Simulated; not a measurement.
**InRh under changes of volume**

One of the cells (16.323 Å³/atom); the others are scaled copies at fixed shape and fractional positions:

```
CELL_PARAMETERS angstrom
3.19600 0.00000 0.00000
0.00000 3.19600 0.00000
0.00000 0.00000 3.19600
ATOMIC_POSITIONS crystal
In 0.50000 0.50000 0.50000
Rh 0.00000 0.00000 0.00000
```

| Quantity | Value |
| --- | --- |
| Program | unnamed code |
| Functional | PBE0 |
| Potentials or basis | built-in PAW |
| Cutoff | 420 eV (not typed: the program's choice for these potentials) |
| k mesh | 6 × 6 × 6 |
| Occupations | fermi-dirac, width 0.05 eV |
| Spin | no spin polarisation |

| volume (Å³/atom) | energy over the lowest point (meV/atom) | pressure (GPa) |
| --- | --- | --- |
| 15.343 | ? | ? |
| 15.670 | 15.72 | 8.0 |
| 15.996 | 3.85 | 3.8 |
| 16.323 | 0.00 | 0.1 |
| 16.649 | 3.34 | -3.2 |
| 16.976 | 12.97 | -6.2 |
| 17.302 | 28.23 | -8.8 |

What does the run at 15.343 Å³/atom give?

Energy over the lowest point 36.67 meV/atom; pressure 12.7 GPa.

Worked out: A Birch-Murnaghan fit of order 3 (a polynomial in V^(-2/3)) to the other rows has its minimum at 16.33 Å³/atom with B0 = V·E''(V) = 175 GPa and B' = 5.0. It gives 36.73 meV/atom at 15.343 Å³/atom, against the run's 36.67, and -dE/dV = 12.7 GPa, against 12.7.

Energies are extrapolated to zero smearing.

Caveats: the PAW data sets come from PBE, with cores solved anew for the run's functional, which leaves a small shift of forces and pressure; the thresholds are loose for stress.

Time and hardware: 7 timed runs behind this (PBE0 single point; inputs of 2 atoms) took 19 to 44 s of wall time each (median 21 s), on one NVIDIA H100 GPU, with 2 threads of AMD EPYC 7R13 (Zen 3). The hosts were shared with other jobs. The program was a development build.
